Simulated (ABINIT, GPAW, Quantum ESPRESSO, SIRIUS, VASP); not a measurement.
# One calculation of TaF3, 5 ways

```
Ta F
1.0
     3.90120    0.00000    0.00000
     0.00000    3.90120    0.00000
     0.00000    0.00000    3.90120
Ta F
1 3
Direct
  0.98840 0.99287 0.99852
  0.99815 0.98916 0.50636
  0.99607 0.50675 0.00910
  0.49141 0.98483 0.00771
```

Atoms were shifted at random by some hundredths of an Å from the given cell, which wasn't relaxed again for these runs.

Alike in all runs: task single point; functional PBEsol; k mesh 7 × 7 × 7; occupations fermi-dirac, width 0.05 eV; no spin polarisation; no spin-orbit coupling. Pressure is positive in compression and, in plane waves, holds the error of the finite cutoff.

```tsv
program and potentials	plane-wave cutoff (eV)	notes	pressure (GPa)	largest force (eV/Å)	energy over the undisturbed cell (meV/atom)
Quantum ESPRESSO, GBRV 1.5 PBEsol	762	8.5 valence electrons an atom on average	21.36	2.289	20.62
ABINIT, PseudoDojo NC SR PBEsol v0.4.1 standard	1143	8.5 valence electrons an atom on average	19.77	2.140	-
GPAW, PAW data sets generated for this functional	800	8.5 valence electrons an atom on average	19.81	2.242	20.30
SIRIUS, PseudoDojo 0.4.1 PBEsol standard (scalar relativistic)	1152	8.5 valence electrons an atom on average	19.77	2.140	-
VASP, PBE PAW files F, Ta_pv, 520 eV	520	potentials made for PBE; 8 valence electrons an atom on average	21.63	2.309	-
```

Force on atom 1 (Ta), eV/Å:

| program and potentials | x | y | z |
| --- | --- | --- | --- |
| Quantum ESPRESSO, GBRV 1.5 PBEsol | 0.615 | 1.777 | 1.306 |
| ABINIT, PseudoDojo NC SR PBEsol v0.4.1 standard | 0.594 | 1.640 | 1.240 |
| GPAW, PAW data sets generated for this functional | 0.607 | 1.736 | 1.283 |
| SIRIUS, PseudoDojo 0.4.1 PBEsol standard (scalar relativistic) | 0.594 | 1.640 | 1.240 |
| VASP, PBE PAW files F, Ta_pv, 520 eV | 0.616 | 1.796 | 1.313 |

The pressure spans 19.77 (ABINIT, PseudoDojo NC SR PBEsol v0.4.1 standard) to 21.63 GPa (VASP, PBE PAW files F, Ta_pv, 520 eV). The cell lies far from this level's equilibrium. The pressure on the cell as given of Quantum ESPRESSO, GBRV 1.5 PBEsol; VASP, PBE PAW files F, Ta_pv, 520 eV lies far from the others; the cause wasn't traced.

Differences between rows come from potentials, basis sets and numerical settings, since the functional is the same but for its coding. Runs on potential files found faulty are left out.

Wall time with 4 atoms in the input: PBEsol single point in Quantum ESPRESSO, 78 s on 2 MPI ranks. Time covers all that its run computed. The hosts were shared, so the times are rough. The version of Quantum ESPRESSO was 7.5.
